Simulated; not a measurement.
A point defect in SnS2

Computed with an electronic-structure code, DFT PBE+D3(BJ), scalar-relativistic, plane waves, PAW. Run with 420 eV cutoff, 2×2×2 k-mesh, Gaussian smearing of 0.01 eV, collinear spin in charge +1, -1 alone.

Host crystal, relaxed:

```cif
data_structure
_symmetry_space_group_name_H-M 'P 1'
_symmetry_Int_Tables_number 1
_cell_length_a 3.6685
_cell_length_b 3.6685
_cell_length_c 11.6527
_cell_angle_alpha 90.000
_cell_angle_beta 90.000
_cell_angle_gamma 120.000
_cell_volume 135.81
loop_
_atom_site_label
_atom_site_type_symbol
_atom_site_fract_x
_atom_site_fract_y
_atom_site_fract_z
_atom_site_occupancy
Sn1 Sn 0.33333 0.66667 0.62508 1
Sn2 Sn 0.66667 0.33333 0.12508 1
S1 S 0.66667 0.33333 0.75188 1
S2 S 0.33333 0.66667 0.25188 1
S3 S 0.00000 0.00000 0.99804 1
S4 S 0.00000 0.00000 0.49804 1
```

Supercell of 42 atoms, rows in host cell vectors: 1 3 0; 2 -1 0; 0 0 -1. Atoms relax at the host's cell, keeping the symmetry that the supercell leaves at the site. The cell is small, so energies carry finite-size errors of tenths of an eV. The host's Kohn–Sham gap is 1.07 eV. Atoms are taken from and returned to the elements' standard states. Charged cells are corrected for image charges with the computed static dielectric tensor (mean 15.0) and aligned with the host's potential at far atoms (alignment terms reach 0.33 eV; the program doubts the alignment in some charges, where it is up to 0.33 eV). No band-filling term is added, and the Fermi level counts from the host's valence band top.

Spin-orbit coupling is left out, which matters for the bands and energies of heavy elements. Starting moments were lost in some runs.

The defect is a foreign atom on a S site at (0.667, 0.333, 0.752) of the host cell.

| charge | E_f at the valence band top (eV) | over the neutral state (eV) | moment (μB) | largest move (Å) | atoms near the site |
| --- | --- | --- | --- | --- | --- |
| +1 | 0.62 | -0.21 | 0.00 | 0.38 | 3 Sn at 2.90 Å |
| 0 | 0.83 | 0.00 | 0.00 | 0.31 | 3 Sn at 2.86 Å |
| -1 | 1.98 | 1.14 | 0.00 | 0.31 | 3 Sn at 2.86 Å |

Among the charges computed the stable one is +1 at the valence band top, changing to 0 at 0.21 eV. In charge -1 the extra carrier would gain by moving to a band edge of the host, so it isn't bound in the gap. In charge +1, -1 the cell has partly filled bands: a level of the defect may be part filled, the carrier may sit in the host's bands, or levels may cross between the k points, so transitions that involve it are doubtful. Other sites of the defect weren't tried.

(1) Which element is it? Judge by the nearest distance in charge 0 and covalent radii.
A. As
B. N
C. Sr
D. Te
E. Sc

## Answers

(1) D. The nearest neighbour is Sn at 2.86 Å, and the summed covalent radii with Sn are 2.58 Å for As, 2.10 Å for N, 3.09 Å for Sc, 3.34 Å for Sr, 2.77 Å for Te, so Te fits best. Bonds can miss such sums by a tenth of an ångström or more.

Cost: 4 runs of about 40 core-minutes in all, on Arm Neoverse V2 (shared hosts).